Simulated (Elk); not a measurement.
CdSe, DFT, revPBE, all-electron APW+lo, Dirac cores, scalar-relativistic bands (Elk 11.2.3 with local patches), run on 1 thread of Arm Neoverse N1 on a shared host.

Structure from Materials Project entry mp-1055 (possibly hypothetical), not relaxed further. The listed cell was then made from it by scaling, straining or moving an atom.

Command: `OMP_NUM_THREADS=1 elk`

```
tasks
  0
  110
  115
  10
  21

xctype
  21

rgkmax
  6.5

gmaxvr
  16

lmaxapw
  10

lmaxo
  8

lmaxi
  3

nrmtscf
  1.5

nempty
  4

epspot
  1e-05

epsengy
  0.0001

maxscl
  60

swidth
  0.0005

stype
  0

lradstp
  4

mixtype
  3

hmaxvr
  6

tforce
  .false.

lorbcnd
  .true.

sppath
  './'

avec
  0.00000000000 5.39454279450 5.39454279450
  5.39454279450 0.00000000000 5.39454279450
  5.39454279450 5.39454279450 0.00000000000

atoms
  2
  'Cd.in'
  1
  0.000000000000 0.000000000000 0.000000000000   0.000 0.000 0.000
  'Se.in'
  1
  0.500000000000 0.500000000000 0.500000000000   0.000 0.000 0.000

ngridk
  5 5 5

wplot
  120 100 1
  -0.55 0.3

plot1d
  8 30
  0.0000000000 0.0000000000 0.0000000000
  0.5000000000 0.0000000000 0.5000000000
  0.6250000000 0.2500000000 0.6250000000
  0.3750000000 0.3750000000 0.7500000000
  0.0000000000 0.0000000000 0.0000000000
  0.5000000000 0.5000000000 0.5000000000
  0.5000000000 0.2500000000 0.7500000000
  0.5000000000 0.0000000000 0.5000000000
```

Muffin-tin radii: Cd 2.08, Se 1.92 bohr.

(1) How large is the problem that the program sets up?

(2) Estimate the wall time and the peak memory.

Results:

(1) 10 irreducible k-points, a basis of 363 functions at the first k-point.

(2) 36 s of wall time for 18 SCF iterations, with a peak of 0.1 GiB. Times on shared machines scatter by tens of per cent.
